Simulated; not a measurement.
# InGaN2 (P3m1): notebook

Aim: see how the results for InGaN2 move with the level of theory and the settings. Levels: LDA, r2SCAN. Tasks: band structure, single point, equation of state.

Program: an electronic-structure code. These are calculated values, not measurements. Logs are shortened: lines on timing, memory, paths and dates and some standing lists are left out, and cuts for length are marked.

**1. Starting point**

Symmetry: P3m1, No. 156, trigonal system. Conventional cell: a = 3.399 Å, b = 3.399 Å, c = 5.552 Å, α = 90.00°, β = 90.00°, γ = 120.00°. In (site symmetry 3m) has 4 N at 2.13 to 2.20 Å as nearest neighbours. Around Ga (site symmetry 3m) lie 4 N at 1.94 to 2.05 Å. N (site symmetry 3m) is surrounded by 3 Ga at 2.05 Å and 1 In at 2.20 Å. Around N (site symmetry 3m) lie 1 Ga at 1.94 Å and 3 In at 2.13 Å.

The cell comes from a database or a generator and needn't be the stable form of this composition.

**2. Band structure, LDA**

input.yaml reads:

```yaml
crystal:
  lattice:
    - [3.3992882054, 0.0, 0.0]
    - [-1.6996441027, 2.9438699407, 0.0]
    - [0.0, 0.0, 5.551613]
  atoms:
    - { symbol: In, position: [0.0, 0.0, 0.998402] }
    - { symbol: Ga, position: [0.6666666667, 0.3333333333, 0.495356] }
    - { symbol: "N", position: [0.0, 0.0, 0.602224] }
    - { symbol: "N", position: [0.6666666667, 0.3333333333, 0.145617] }
hamiltonian:
  xc: lda
  pseudopotentials: { kind: paw }
kpoints:
  mp_grid: { grid: [9, 9, 5] }
  band_path:
    path:
      - [[0.0, 0.0, 0.0], [0.5, 0.0, 0.0], [0.3333333333, 0.3333333333, 0.0], [0.0, 0.0, 0.0], [0.0, 0.0, 0.5], [0.5, 0.0, 0.5], [0.3333333333, 0.3333333333, 0.5], [0.0, 0.0, 0.5]]
      - [[0.5, 0.0, 0.5], [0.5, 0.0, 0.0]]
      - [[0.3333333333, 0.3333333333, 0.0], [0.3333333333, 0.3333333333, 0.5]]
    npoints: 14
scf:
  occupations: { method: fermi_dirac, width: 0.05 }
  n_extra_bands: 10
output:
  forces: true
  stress: true
  eigenvalues: true
  fatbands: true
```

Potentials or basis: built-in PAW.

Command:

```sh
> dft run input.yaml --threads 2 --pin off --max-ram 5632MiB --backend cpu --events-out ev --progress --plain --runs-dir out
```

Log:

```text
Warning: RAYON_NUM_THREADS=2 ignored (pool sized by the plan → 2); use --threads N
scf.n_extra_bands = 10 over 18 filled bands (N_el = 36.0): the run solves 28 bands
Engine: dft, x86_64-unknown-linux-gnu
Pseudopotentials: kind: paw
Pseudopotential: In, paw, valence charge 13, recommended cutoff 420 eV (normal), In.paw
Pseudopotential: Ga, paw, valence charge 13, recommended cutoff 420 eV (normal), Ga.paw
Pseudopotential: N, paw, valence charge 5, recommended cutoff 420 eV (normal), N.paw
Functional definition: SPW92
  exchange = slater_x
  correlation = pw_c
Crystal: 4 atoms, lattice volume = 55.555 Å³
Basis set: ecut = 420 eV, 1099 PW (Γ)
Bands: 28, of which v1, the nominal top of the filled ones, is band 18 counted from 1 (17 counted from 0)
Symmetry: 6 space group operations
Space group: P3m1 (ITA 156), of the structure as read, at distance tolerance 3.8e-5 Å
k-points: 50 of 405 (time reversal used)
Non-local potential: In, projectors of the file, l = 0: 2, l = 1: 2, l = 2: 2, l = 3: 2
Non-local potential: Ga, projectors of the file, l = 0: 2, l = 1: 2, l = 2: 3, l = 3: 1
Non-local potential: N, projectors of the file, l = 0: 2, l = 1: 2, l = 2: 1
PAW form: soft (Blöchl's): semilocal exchange-correlation on the pseudo side does not see the compensation charge
PAW frozen core: In, regenerated for the run's functional, and the local potential with it (the file was generated under x = pbe(κ = 0.804, μ = 0.2195149727645171), c = pbe(β = 0.06672455060314922))
PAW frozen core: Ga, regenerated for the run's functional, and the local potential with it (the file was generated under x = pbe(κ = 0.804, μ = 0.2195149727645171), c = pbe(β = 0.06672455060314922))
PAW frozen core: N, regenerated for the run's functional, and the local potential with it (the file was generated under x = pbe(κ = 0.804, μ = 0.2195149727645171), c = pbe(β = 0.06672455060314922))
PAW one-centre angular grid: In, 590 points (default); XC on 64 Gauss nodes
PAW one-centre angular grid: Ga, 590 points (default); XC on 64 Gauss nodes
PAW one-centre angular grid: N, 110 points (default); XC on 64 Gauss nodes
Initial density: superposition of atomic densities (neutral atoms: chi_scale 0, normalization atom), corrected by the library's trained network
Initial wavefunctions: pseudopotential atomic-orbital guess
Functional: x = slater, c = lda
SCF iter   1: F=—  HF=-9912.759339 eV  |F-HF|=—  |Δ(HF+E_count)|=         —  Δρ=1.54e-2  dr2=1.38e-1  ethr=1.77e-3  ⟨swp⟩=5.6  Hψ=6058  notcnv=0  defer=24
preconditioner: auto → Resta (q_TF=auto, 2.538 Å⁻¹)  ε∞=3.6  [insulator: Δε(μ)=1.099 eV  Ē_g=18.504 eV  σ=0.050 eV  W_gap=0.51  n_scr=22 (ndim 8)  ℏωp=29.9 eV  f_vac=0.013  D(μ)=0.07/eV (n_scr^D=0)  ε∞_Penn≈3.6]
SCF iter   2: F=—  HF=-9912.723169 eV  |F-HF|=—  |Δ(HF+E_count)|=   3.62e-2  Δρ=4.34e-3  dr2=4.73e-3  ethr=3.83e-4  ⟨swp⟩=2.1  Hψ=2289  notcnv=0  defer=101
SCF iter   3: F=—  HF=-9912.721685 eV  |F-HF|=—  |Δ(HF+E_count)|=   1.48e-3  Δρ=1.84e-3  dr2=1.13e-3  ethr=1.31e-5  ⟨swp⟩=2.4  Hψ=2124  notcnv=0  defer=101
SCF iter   4: F=—  HF=-9912.721324 eV  |F-HF|=—  |Δ(HF+E_count)|=   3.60e-4  Δρ=6.05e-4  dr2=1.90e-4  ethr=3.15e-6  ⟨swp⟩=2.1  Hψ=2200  notcnv=0  defer=101
SCF iter   5: F=—  HF=-9912.721278 eV  |F-HF|=—  |Δ(HF+E_count)|=   4.61e-5  Δρ=1.86e-4  dr2=1.72e-5  ethr=5.28e-7  ⟨swp⟩=2.1  Hψ=2108  notcnv=0  defer=101
SCF iter   6: F=—  HF=-9912.721275 eV  |F-HF|=—  |Δ(HF+E_count)|=   3.50e-6  Δρ=5.36e-5  dr2=1.38e-6  ethr=4.79e-8  ⟨swp⟩=1.6  Hψ=1363  notcnv=0  defer=101
SCF iter   7: F=—  HF=-9912.721275 eV  |F-HF|=—  |Δ(HF+E_count)|=   3.22e-7  Δρ=2.44e-5  dr2=3.02e-7  ethr=3.83e-9  ⟨swp⟩=2.3  Hψ=2152  notcnv=0  defer=101
SCF iter   8: F=-9912.721275 eV  HF=-9912.721275 eV  |F-HF|=1.41e-9  |Δ(HF+E_count)|=   1.66e-7  Δρ=4.74e-6  dr2=1.26e-8  ethr=2.78e-10  ⟨swp⟩=8.4  Hψ=6608  notcnv=0
SCF 1 converged in 8 iterations: F = -9912.721275 eV  dr2 = 1.26e-8
NSCF: frozen V_eff on 129 k-points
SCF converged after 8 iterations
Free energy (F): -9912.721275 eV
Harris-Foulkes:  -9912.721275 eV  (|F-HF|=1.41e-9)
Internal energy: -9912.720906 eV  (E = F + TS)
E sigma→0 (E₀):  -9912.721090 eV
Entropy (-TS):   -0.000369 eV (-0.092 meV/atom)
Fermi energy:    9.014614 eV
--- Per-component energies (eV) ---
  E_band       = -36.507311
  E_kinetic    = 616.998198
  E_local      = -3309.119922  (includes V_loc(G=0)·N_el)
  E_nonlocal   = 896.532705
  E_hartree    = 1418.225308
  E_xc         = -398.029259
  E_vxc        = -307.860321  (∫ρ·V_xc dr)
  E_paw        = -6171.588537  (= ΣΔE_a)
  E_vpaw       = -769.511627  (= ΣTr[D̂ρ^β])
  E_aug_tail   = 0.000074  (compensation charges beyond the density's cutoff)
  E_ewald      = -2967.912576
  E_core_change = 2.173104  (= ΣΔE_core)
  E_smearing   = -0.000369  (= −TS)
  E_closure    = 0.000000  (closes the sum)
  Σ components = -9912.721275   (vs F -9912.721275, Δ=0.00e0)
--- Forces (eV/Å), atoms counted from 1 ---
  atom   1  In     0.00000000     0.00000000     0.06051475
  atom   2  Ga    -0.00000000    -0.00000000    -0.06319764
  atom   3  N      0.00000000     0.00000000     0.06174786
  atom   4  N      0.00000000    -0.00000000    -0.05904903
  max |Σ_I F_I| component: 1.59e-5 eV/Å
--- Stress (GPa, compression-positive) ---
       -9.478117       0.000000      -0.000000
        0.000000      -9.478117       0.000000
       -0.000000       0.000000      -9.148684
  P = ⅓ Tr σ = -9.3683 GPa (-93.683 kbar)
--- Band table (eV; the first three rows and the last of 50) ---
  k-point 0: bands = ["-6.1010", "-5.9023", "-4.8991", "-4.8991", "-4.7593", "-4.7542", "-4.7542", "-4.4319", "-4.4319", "-4.0597", "-4.0597", "-2.7079", "2.4173", "7.7089", "7.7089", "8.5690", "8.8632", "8.8632", "9.0858", "11.9172", "16.1256", "17.6192", "17.6192", "18.9099", "19.7184", "19.7184", "21.7270", "23.2262"]
  k-point 1: bands = ["-6.0635", "-5.8772", "-4.8995", "-4.8995", "-4.7560", "-4.7560", "-4.6817", "-4.4291", "-4.4291", "-4.0608", "-4.0608", "-3.0619", "2.9879", "7.3909", "7.7778", "7.7778", "8.7865", "8.7865", "10.1409", "11.9324", "15.8395", "17.6344", "17.6344", "18.1370", "19.4722", "19.4722", "22.0419", "23.6166"]
  k-point 2: bands = ["-6.0107", "-5.8291", "-4.9000", "-4.9000", "-4.7591", "-4.7591", "-4.4245", "-4.4245", "-4.4022", "-4.0625", "-4.0625", "-3.7331", "4.2798", "5.9131", "7.9208", "7.9208", "8.6330", "8.6330", "11.1099", "11.9134", "15.2768", "17.3040", "17.6846", "17.6846", "19.0953", "19.0953", "22.6915", "23.7248"]
  k-point 49: bands = ["-6.0649", "-5.7124", "-4.8316", "-4.7939", "-4.7606", "-4.7529", "-4.3060", "-4.2741", "-4.1574", "-4.1157", "-2.6673", "-1.8840", "2.9405", "3.6089", "4.8069", "5.6490", "7.0298", "7.5578", "14.0151", "14.2561", "14.4735", "15.6856", "15.8567", "17.2164", "20.3076", "20.5996", "21.6297", "22.2998"]
```

Wall time 5 s (2 threads of Intel Xeon 6975P-C (Granite Rapids), shared host); peak memory 0.42 GiB.

What came out:

```yaml
Free_energy: -9912.7213 eV
Pressure: -9.4 GPa
Largest_force: 0.063 eV/Å
Band_gap_on_the_k_mesh: 0.22 eV, direct
Band_gap_along_the_path: 0.22 eV, direct
```

Forces in eV/Å, atoms in the order of the input:
```
In   0.000  0.000  0.061
Ga   0.000  0.000 -0.063
N    0.000  0.000  0.062
N    0.000  0.000 -0.059
```

Levels at the corners of the path, in eV from the valence-band top:
```
point  band 16  band 17  band 18  band 19  band 20  band 21
    Γ    -0.29     0.00     0.00     0.22     3.05     7.26
    M    -2.58    -2.06    -0.87     3.83     4.66     4.99
    K    -2.81    -2.60    -2.30     4.58     5.94     5.97
    Γ    -0.29     0.00     0.00     0.22     3.05     7.26
    A    -0.91    -0.26    -0.26     2.42     3.02     6.30
    L    -2.10    -1.54    -1.47     3.17     3.67     5.99
    H    -3.41    -1.73    -1.18     5.05     5.29     5.76
    A    -0.91    -0.26    -0.26     2.42     3.02     6.30
    L    -2.10    -1.54    -1.47     3.17     3.67     5.99
    M    -2.58    -2.06    -0.87     3.83     4.66     4.99
    K    -2.81    -2.60    -2.30     4.58     5.94     5.97
    H    -3.41    -1.73    -1.18     5.05     5.29     5.76
```

Caveat: the pressure holds a Pulay correction of +0.5 GPa for the finite cutoff; spin-orbit coupling is left out, which moves the levels of the heavy elements; the PAW data sets come from PBE, with cores solved anew for the run's functional, which leaves a small shift of forces and pressure. As with any semilocal functional, this LDA gap is likely too small.

**3. Single point, LDA, 13.06 Å³/atom (volume scaled by 0.94)**

input.yaml reads:

```yaml
crystal:
  lattice:
    - [3.3298955055, 0.0, 0.0]
    - [-1.6649477528, 2.8837740998, 0.0]
    - [0.0, 0.0, 5.4382829758]
  atoms:
    - { symbol: In, position: [0.0, 0.0, 0.998402] }
    - { symbol: Ga, position: [0.6666666667, 0.3333333333, 0.495356] }
    - { symbol: "N", position: [0.0, 0.0, 0.602224] }
    - { symbol: "N", position: [0.6666666667, 0.3333333333, 0.145617] }
hamiltonian:
  xc: lda
  pseudopotentials: { kind: paw }
kpoints:
  mp_grid: { grid: [9, 9, 5] }
scf:
  occupations: { method: fermi_dirac, width: 0.05 }
output:
  forces: true
  stress: true
  eigenvalues: true
  write_density: true
  write_potential: true
  elf: true
  volumetric_format: npy
```

Potentials or basis: built-in PAW.

Command:

```sh
> dft run input.yaml --threads 2 --pin off --max-ram 5632MiB --backend cpu --events-out ev --progress --plain --runs-dir out
```

Log:

```text
Warning: RAYON_NUM_THREADS=2 ignored (pool sized by the plan → 2); use --threads N
Engine: dft, x86_64-unknown-linux-gnu
Pseudopotentials: kind: paw
Pseudopotential: In, paw, valence charge 13, recommended cutoff 420 eV (normal), In.paw
Pseudopotential: Ga, paw, valence charge 13, recommended cutoff 420 eV (normal), Ga.paw
Pseudopotential: N, paw, valence charge 5, recommended cutoff 420 eV (normal), N.paw
Functional definition: SPW92
  exchange = slater_x
  correlation = pw_c
Crystal: 4 atoms, lattice volume = 52.222 Å³
Basis set: ecut = 420 eV, 1039 PW (Γ)
Bands: 22, of which v1, the nominal top of the filled ones, is band 18 counted from 1 (17 counted from 0)
[... 48 lines left out ...]
  E_closure    = 0.000000  (closes the sum)
  Σ components = -9912.827766   (vs F -9912.827766, Δ=0.00e0)
--- Forces (eV/Å), atoms counted from 1 ---
  atom   1  In    -0.00000000     0.00000000    -0.13953899
  atom   2  Ga     0.00000000    -0.00000000     0.12889871
  atom   3  N      0.00000000     0.00000000    -0.00091926
  atom   4  N      0.00000000     0.00000000     0.01157056
  max |Σ_I F_I| component: 1.10e-5 eV/Å
--- Stress (GPa, compression-positive) ---
       -0.659373       0.000000      -0.000000
        0.000000      -0.659373      -0.000000
       -0.000000      -0.000000       0.335356
  P = ⅓ Tr σ = -0.3278 GPa (-3.278 kbar)
--- Band table (eV; the first three rows and the last of 50) ---
  k-point 0: bands = ["-5.6465", "-5.2699", "-3.9884", "-3.9884", "-3.9074", "-3.8176", "-3.8176", "-3.5854", "-3.5854", "-3.1430", "-3.1430", "-1.7770", "2.9881", "8.5586", "8.5586", "9.5080", "9.8139", "9.8139", "10.3066", "13.1672", "17.3468", "18.8757"]
  k-point 1: bands = ["-5.5869", "-5.2519", "-3.9888", "-3.9888", "-3.8437", "-3.8222", "-3.8222", "-3.5796", "-3.5796", "-3.1444", "-3.1444", "-2.1884", "3.6415", "8.3719", "8.6334", "8.6334", "9.7305", "9.7305", "11.3084", "13.1748", "17.0550", "18.8863"]
  k-point 2: bands = ["-5.4905", "-5.2153", "-3.9892", "-3.9892", "-3.8297", "-3.8297", "-3.5982", "-3.5701", "-3.5701", "-3.1469", "-3.1469", "-2.9200", "5.0759", "6.8120", "8.7880", "8.7880", "9.5625", "9.5625", "12.3148", "13.1373", "16.4747", "18.5421"]
  k-point 49: bands = ["-5.4452", "-5.0049", "-3.9081", "-3.8661", "-3.8582", "-3.8080", "-3.4463", "-3.3703", "-3.2659", "-3.2138", "-1.7346", "-0.8734", "3.6351", "4.2869", "5.4236", "6.3322", "7.8387", "8.3872", "15.3707", "15.4464", "15.5350", "16.9655"]
```

rho_z.tsv:

```text
# z_ang	rho[e/angstrom^3]
# format = dft-planar-average/11
# lattice	3.329895506	0.000000000	0.000000000
# lattice	-1.664947753	2.883774100	0.000000000
# lattice	0.000000000	0.000000000	5.438282976
# sites	4
# site	49	-0.000000000	-0.000000000	5.429592600
# site	31	1.664947753	0.961258033	2.693886102
# site	7	-0.000000000	-0.000000000	3.275064527
# site	7	1.664947753	0.961258033	0.791906452
0.000000	1.323877e0
0.135957	1.298961e0
0.271914	1.180399e0
0.407871	1.036344e0
0.543828	9.086019e-1
0.679785	8.027910e-1
[... 32 lines left out ...]
5.166369	9.960763e-1
5.302326	1.215002e0
```

Run time: 1.9 s. Hardware: 2 threads of Intel Xeon 6975P-C (Granite Rapids), shared host; peak memory 0.41 GiB.

Results:

```
Free energy            : -9912.8278 eV
Pressure               : -0.3 GPa
Largest force          : 0.140 eV/Å
Band gap on the k mesh : 0.49 eV, direct
```

Caveat: odd divisions of the mesh miss points on the zone boundary, where band edges often lie, so the gap on the mesh can be too wide; the pressure holds a Pulay correction of +0.5 GPa for the finite cutoff; spin-orbit coupling is left out, which moves the levels of the heavy elements; the PAW data sets come from PBE, with cores solved anew for the run's functional, which leaves a small shift of forces and pressure.

(Part 1 of 2 ends here.)
